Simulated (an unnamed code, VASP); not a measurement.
One calculation of CsBr, two programs

```
Cs Br
1.0
     4.28600    0.00000    0.00000
     0.00000    4.28600    0.00000
     0.00000    0.00000    4.28600
Cs Br
1 1
Cartesian
  0.0000 0.1250 0.0000
  2.1430 2.1430 2.1430
```

Change from the starting cell: all Cs atoms moved +0.125 Å, as atom 1 along Cartesian [0 1 0].

Alike in both runs: task single point; functional LDA; k mesh 6 × 6 × 6; occupations gaussian, width 0.05 eV; no spin polarisation.

|  | VASP | unnamed code |
| --- | --- | --- |
| version | VASP 6.6.1 | unnamed code |
| potentials or method | VASP PAW LDA potentials, release 64 (Cs_sv, Br) | scalar-relativistic, plane waves, PAW |
| plane-wave cutoff (eV) | 520 | 420 |
| valence electrons in the cell | 16 | 16 |

VASP gave:

| Quantity | Value |
| --- | --- |
| gap on the k mesh at the Fermi level (eV) | 4.14 |
| least direct gap on the mesh (eV) | 4.14 |
| pressure (GPa) | -1.5 |
| rms of the force components (eV/Å) | 0.047 |

Question: What did the unnamed code give for the same quantities?

Answer: gap on the k mesh at the Fermi level (eV): 4.14; least direct gap on the mesh (eV): 4.14; pressure (GPa): -1.6; rms of the force components (eV/Å): 0.045.

Atom by atom the forces differ by 0.002 eV/Å (rms over components).

Caveats: spin-orbit coupling is left out, which moves the levels of the heavy elements.
